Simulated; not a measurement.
**Zr$_{2}$Cu, one cell by several methods**

```
CELL_PARAMETERS angstrom
-1.61020 1.61020 5.59160
1.61020 -1.61020 5.59160
1.61020 1.61020 -5.59160
ATOMIC_POSITIONS crystal
Zr 0.34000 0.34000 0.00000
Zr 0.66000 0.66000 0.00000
Cu 0.00000 0.00000 0.00000
```

Atoms are numbered in the order listed.

The cell comes from COD entry 1524981, which wasn't checked; take it as a given geometry.

Spin polarisation is left out, and whether a magnetic state lies lower isn't shown here.

Levels of theory: DFT, LDA, PAW with the program's default frozen-core files, scalar-relativistic; DFT, LDA, all-electron PAW with datasets made for the crystal, scalar-relativistic; DFT, LDA, all-electron LAPW, scalar-relativistic.

For PAW: a Γ-centred 14×14×14 k mesh, Fermi–Dirac smearing of 0.05 eV, cutoff 420 eV, no spin polarisation; the PAW files were made with PBE, and the program remakes their frozen cores for this functional. The crystal-made all-electron datasets (AE datasets) take a cutoff of 240 eV at this cell. LAPW targets a basis error of 1 meV/atom. The runs share mesh, smearing and spin set-up. Plane-wave (PAW) pressures include the program's estimate of the Pulay term.

Stress and pressure are positive in compression.

Levels count from the Fermi level.

```
                       quantity     PAW  AE datasets    LAPW
                 pressure (GPa)   -6.03        -6.02   -6.02
                stress xx (GPa)   -6.13        -6.11   -6.11
                stress zz (GPa)   -5.84        -5.83   -5.83
         force on Zr1, z (eV/Å)   1.027        1.029   1.030
 highest filled level at Γ (eV)  -0.497       -0.497  -0.497
   lowest empty level at Γ (eV)   0.444        0.443   0.444
highest filled level at S0 (eV)  -0.454       -0.454  -0.454
  lowest empty level at S0 (eV)   0.141        0.141   0.141
 highest filled level at S (eV)  -0.454       -0.454  -0.454
   lowest empty level at S (eV)   0.141        0.141   0.141
```

Timing: 3 timed runs behind this (inputs of 3 atoms) took 55 s to 3.6 min of wall time each, on one thread of Arm Neoverse V1. Launch command: `dft run input.yaml --threads 1 --pin off --max-ram 4096MiB --backend cpu --events-out ev --progress --plain --runs-dir out`. The hosts were shared with other jobs. The program was a development build.
